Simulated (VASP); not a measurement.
PbBrF:

```
Pb Br F
1.0
     4.18000    0.00000    0.00000
     0.00000    4.18000    0.00000
     0.00000    0.00000    7.59000
Pb Br F
2 2 2
Direct
  0.50000 0.00000 0.80500
  0.00000 0.50000 0.19500
  0.50000 0.00000 0.35000
  0.00000 0.50000 0.65000
  0.00000 0.00000 0.00000
  0.50000 0.50000 0.00000
```

```yaml
Program: VASP 6.6.1
Task: single point
Functional: PBE
Potentials_or_basis: VASP PAW PBE potentials, release 64 (Pb_d, Br, F)
Cutoff: 520 eV
k_mesh: 7 × 7 × 4
Occupations: fermi-dirac, width 0.05 eV
Spin: no spin polarisation
```

On this cell: pressure 2.2 GPa; largest force 0.102 eV/Å; band gap on the k mesh 2.60 eV, direct.

The same run follows on a disturbed copy (atoms moved at random, drawn with an rms of 0.05 Å):

```
Pb Br F
1.0
     4.18000    0.00000    0.00000
     0.00000    4.18000    0.00000
     0.00000    0.00000    7.59000
Pb Br F
2 2 2
Direct
  0.49576 0.99772 0.80679
  0.00041 0.49917 0.19815
  0.51285 0.99473 0.34630
  0.00749 0.49500 0.65554
  0.98693 0.00567 0.00025
  0.50228 0.50038 0.00403
```

Problem. What does the disturbed cell give?

Solution. The energy moves by +4.0 meV/atom; pressure 2.3 GPa; largest force 0.273 eV/Å; band gap on the k mesh 2.59 eV, direct.

Forces on the atoms (eV/Å):
```
Pb   0.035  0.012  0.090
Pb  -0.002 -0.010 -0.101
Br  -0.098  0.048  0.250
Br  -0.073  0.031 -0.209
F    0.186 -0.081  0.031
F   -0.047 -0.001 -0.061
```

Stress tensor (GPa, compression positive):
```
 2.38 -0.02 -0.04
-0.02  2.38  0.00
-0.04  0.00  2.22
```

Caveats: spin-orbit coupling is left out, which as a rule narrows the gap of such compounds by several tenths of an eV; an odd mesh through Γ misses points on the zone boundary, where band edges often lie.

Cost: of two timed runs behind this (PBE single point; inputs of 6 atoms), the shorter took 56 s of wall time and the longer 3.1 min, on one MPI rank of Intel Xeon 6975P-C (Granite Rapids). Launch command: `mpirun -np 1 vasp_std > vasp.out`. The hosts were shared with other jobs, which can slow a run.
